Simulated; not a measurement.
Runs of the program on Li3ClO. The structure is cubic, space group Pm-3m (No. 221). Conventional cell: a = 3.908 Å, b = 3.908 Å, c = 3.908 Å, α = 90.00°, β = 90.00°, γ = 90.00°. Cl (site symmetry m-3m) has 12 Li at 2.76 Å as nearest neighbours. O (site symmetry m-3m) is surrounded by 6 Li at 1.95 Å. Around Li (site symmetry 4/mmm) lie 2 O at 1.95 Å. The cell comes from a database or a generator and needn't be the stable form of this composition.

| task | level | cell | cutoff (eV) | points for each segment of the path | gap on the mesh (eV) | pressure (GPa) | relaxed volume (Å³/atom) |
| --- | --- | --- | --- | --- | --- | --- | --- |
| relaxation of cell and atoms | LDA | relaxed | 420 | - | 4.87 | 0.0 | 10.72 |
| relaxation of cell and atoms | r2SCAN | relaxed | 500 | - | 5.77 | 0.0 | 11.41 |
| band structure | r2SCAN | as given | 500 | 14 | (a) | -2.4 | - |
| relaxation of cell and atoms | PBEsol | relaxed | 420 | - | (c) | 0.0 | (b) |

Alike in all rows: potentials or basis built-in PAW; no spin polarisation; k mesh 7 × 7 × 7; smearing fermi-dirac 0.05 eV.

Q: Estimate the missing entries.

A: (a) 5.52; (b) 11.32; (c) 4.92.

Caveats: the PAW data sets come from PBE, with cores solved anew for the run's functional, which leaves a small shift of forces and pressure; odd divisions of the mesh miss points on the zone boundary, where band edges often lie, so the gap on the mesh can be too wide (some runs); the plane-wave basis is chosen anew once the cell has moved, so the energies of steps on either side of that aren't comparable (some runs).

A k mesh can miss the band edges.

Runs at the PBE level aren't shown here.

Wall time of the runs with 5 atoms in the input: LDA cell relaxation, 6.8 s; r2SCAN band structure, 7 s; PBEsol cell relaxation, 7.3 s; r2SCAN cell relaxation, 10 s. They ran on one thread of Intel Xeon at 2.3 GHz. Launch command: `dft run input.yaml --threads 1 --pin off --max-ram 3584MiB --backend cpu --events-out ev --progress --plain --runs-dir out`. Each time covers all that its run computed. The hosts were shared with other jobs. The program was a development build.
